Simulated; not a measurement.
Runs of the program on PIr2. Symmetry: Fm-3m, No. 225, cubic system. The conventional cell has a = 5.535 Å, b = 5.535 Å, c = 5.535 Å, α = 90.00°, β = 90.00°, γ = 90.00°. Around Ir (site symmetry -43m) lie 4 P at 2.40 Å. Around P (site symmetry m-3m) lie 8 Ir at 2.40 Å.

```tsv
level	cutoff (eV)	gap on the mesh (eV)	pressure (GPa)	relaxed volume (Å³/atom)
r2SCAN	500	none	0.0	14.23
BLYP	420	none	0.0	15.28
revPBE	420	none	0.0	(a)
RPBE	420	none	0.0	14.71
LDA	420	none	0.0	13.91
PBE	420	none	0.0	14.53
PBEsol	420	none	0.0	(b)
```

Alike in all rows: task relaxation of cell and atoms; potentials or basis built-in PAW; no spin polarisation; cell relaxed; k mesh 8 × 8 × 8; smearing fermi-dirac 0.05 eV.

Task: Fill in the values left out.

Result: (a) 14.66; (b) 14.12.

Caveats: the plane-wave basis is chosen anew once the cell has moved, so the energies of steps on either side of that aren't comparable; the PAW data sets come from PBE, with cores solved anew for the run's functional, which leaves a small shift of forces and pressure (some runs).

A k mesh can miss the band edges, and the runs leave out spin-orbit coupling on Ir.

A gap of «none» marks a metal or a gap under the smearing width.

Time and hardware: 7 timed runs behind this (inputs of 3 atoms) took 2.1 to 4.3 s of wall time each (median 2.6 s), on 2 threads of Intel Xeon 6975P-C (Granite Rapids). Among them: PBEsol cell relaxation, 2.1 s; r2SCAN cell relaxation, 4.3 s. This isn't a like-for-like benchmark. The hosts were shared with other jobs. The program was a development build.
